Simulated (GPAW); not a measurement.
Runs of GPAW 26.7.0 on Mg. It takes space group P6_3/mmc (No. 194, hexagonal). The conventional cell has a = 3.209 Å, b = 3.209 Å, c = 5.210 Å, α = 90.00°, β = 90.00°, γ = 120.00°. Around Mg (site symmetry -6m2) lie 12 Mg at 3.20 to 3.21 Å. 

```csv
task,level,potentials or basis,cell,k mesh,smearing,optimizer,fmax,max steps,convergence,band path,gap on the mesh (eV),pressure (GPa),relaxed volume (Å³/atom)
relaxation of cell and atoms,PBEsol+D4,"PAW data sets generated in the run's folder for this functional, pw",relaxed,10 × 10 × 5,fermi-dirac 0.05 eV,LBFGS,0.01 eV/Å,100,density=1e-05 forces=0.0001,-,none,0.0,22.39
single point,PBE,"GPAW PAW data sets (gpaw-data 1.2.1), pw",as given,10 × 10 × 5,gaussian 0.02 eV,-,-,-,-,-,none,-0.5,-
relaxation of cell and atoms,revPBE+D4,"the program's PAW data sets (release 1.2.1) made for this functional, pw",relaxed,10 × 10 × 5,fermi-dirac 0.05 eV,BFGS,0.01 eV/Å,60,density=1e-05 forces=0.0001,-,none,0.1,(b)
band structure,LDA,"the program's PAW data sets (release 1.2.1) made for this functional, pw",as given,7 × 7 × 4,fermi-dirac 0.05 eV,-,-,-,-,"GMKGALHA,LM,KH",-,-2.3,-
single point,PBE,"GPAW PAW data sets (gpaw-data 1.2.1), pw",as given,10 × 10 × 5,gaussian 0.028 eV,-,-,-,-,-,none,-0.5,-
single point,PBE,"GPAW PAW data sets (gpaw-data 1.2.1), pw",as given,10 × 10 × 5,gaussian 0.017 eV,-,-,-,-,-,none,-0.5,-
single point,PBE,"GPAW PAW data sets (gpaw-data 1.2.1), pw",as given,10 × 10 × 5,gaussian 0.011 eV,-,-,-,-,-,none,-0.5,-
single point,revPBE,"the program's PAW data sets (release 1.2.1) made for this functional, pw",as given,10 × 10 × 5,fermi-dirac 0.05 eV,-,-,-,-,-,none,(a),-
single point,optB88-vdW,"GPAW PAW data sets (gpaw-data 1.2.1), pw",as given,10 × 10 × 5,fermi-dirac 0.05 eV,-,-,-,-,-,none,-,-
band structure,r2SCAN,"GPAW PAW data sets (gpaw-data 1.2.1), pw",as given,7 × 7 × 4,fermi-dirac 0.05 eV,-,-,-,-,"GMKGALHA,LM,KH",-,-0.7,-
single point,LDA,"the program's PAW data sets (release 1.2.1) made for this functional, pw",as given,10 × 10 × 5,fermi-dirac 0.05 eV,-,-,-,-,-,none,-2.4,-
```

Alike in all rows: no spin polarisation; cutoff (eV) 800.

Estimate the missing entries.

(a) 0.5; (b) 23.25.

Caveats: the real-space grid changes only in steps as the cell moves (some runs); pairwise dispersion overbinds metals, which lowers pressure and volume (some runs); the PAW data sets were made with another functional, which shifts forces and pressure a little (some runs).

A k mesh can miss the band edges.

A gap of «none» marks a metal or a gap under the smearing width.

Not every run made on this cell is shown here.

Cost: 11 timed runs behind this (inputs of 2 atoms) needed 31 s to 8 min of wall time each (median 33 s), on one thread of various Arm Neoverse and Intel Xeon processors. For example: revPBE single point, 31 s; optB88-vdW single point, 31 s; PBE single point (4 runs), 31 to 36 s each; LDA band structure, 49 s; PBEsol+D4 cell relaxation, 5.1 min; revPBE+D4 cell relaxation, 8 min. Each time covers all that its run computed. The hosts were shared with other jobs, which can slow a run.
